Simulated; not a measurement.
# Relaxation of WO₃

The calculation used an electronic-structure code, DFT PBE+U, scalar-relativistic, plane waves, PAW. Settings: 420 eV cutoff, 8×8×8 k-mesh, Gaussian smearing of 0.02 eV, no spin polarisation, U_eff W 6.2 eV on d shells.

What was changed: uniaxial strain along a, with b, c and atoms relaxed: -2.0 %.

Spin–orbit coupling is left out, which can shift energies with elements as heavy as these.

Command:

```bash
dft run input.yaml --threads 1 --pin off --max-ram 2560MiB --backend cpu --events-out ev --progress --plain --runs-dir out
```

Input:

```yaml
crystal:
  lattice:
    - [3.750652702, 0.0, 0.0]
    - [0.0, 3.8463326179, 0.0]
    - [0.0, 0.0, 3.8463326179]
  atoms:
    - { symbol: W, position: [0.0, 0.0, 0.0] }
    - { symbol: O, position: [0.0, 0.0, 0.5] }
    - { symbol: O, position: [0.0, 0.5, 0.0] }
    - { symbol: O, position: [0.5, 0.0, 0.0] }
basis:
  ecutwfc: 420
kpoints:
  mp_grid: { grid: [8, 8, 8] }
hamiltonian:
  xc: pbe
  hubbard: { sites: [{ species: W, l: d, u_eff: 6.2 }] }
scf:
  occupations: { method: gaussian, width: 0.02 }
output:
  forces: true
  stress: true
  eigenvalues: true
relax:
  adjacent_minimum: "off"
  f_tol: 0.008
  max_steps: 40
  cell: { stress_tol: 0.015, fix: [a, angles] }
```

F is the free energy. Steps run on the plane waves of an earlier cell, but the last one, and at times one on the way, on a freshly chosen basis, so a repeated geometry can differ a little in energy. The held parts of the cell keep their stress, so P needn't end at zero.

Steps:

```csv
step,F − F(1) (eV),largest force component (eV/Å),V (Å³/atom),P (GPa)
1,0.0000,0.000,13.872,2.79
2,-0.0044,0.000,13.772,4.55
3,-0.0044,0.000,13.776,4.50
4,-0.0028,0.000,13.776,4.45
5,-0.0029,0.000,13.773,4.49
6,-0.0028,0.000,13.773,4.49
```

Relaxed structure:

```yaml
crystal:
  lattice:
    - [3.75065, 0.00000, 0.00000]
    - [0.00000, 3.83260, 0.00000]
    - [0.00000, 0.00000, 3.83260]
  atoms:
    - { symbol: W, position: [0.00000, 0.00000, 0.00000] }
    - { symbol: O, position: [0.00000, 0.00000, 0.50000] }
    - { symbol: O, position: [0.00000, 0.50000, 0.00000] }
    - { symbol: O, position: [0.50000, 0.00000, 0.00000] }
```

Symmetry: P4/mmm, No. 123, tetragonal system. The conventional cell has a = 3.833 Å, b = 3.833 Å, c = 3.751 Å, α = 90.00°, β = 90.00°, γ = 90.00°. Around W (site symmetry 4/mmm) lie 6 O at 1.88 to 1.92 Å. Around O (site symmetry mmm) lie 2 W at 1.92 Å. Around O (site symmetry 4/mmm) lie 2 W at 1.88 Å.

The run converged. Time: 21 s on 1 thread of Intel(R) Xeon(R) 6975P-C (Granite Rapids), with other jobs on the host, peak memory 0.48 GiB.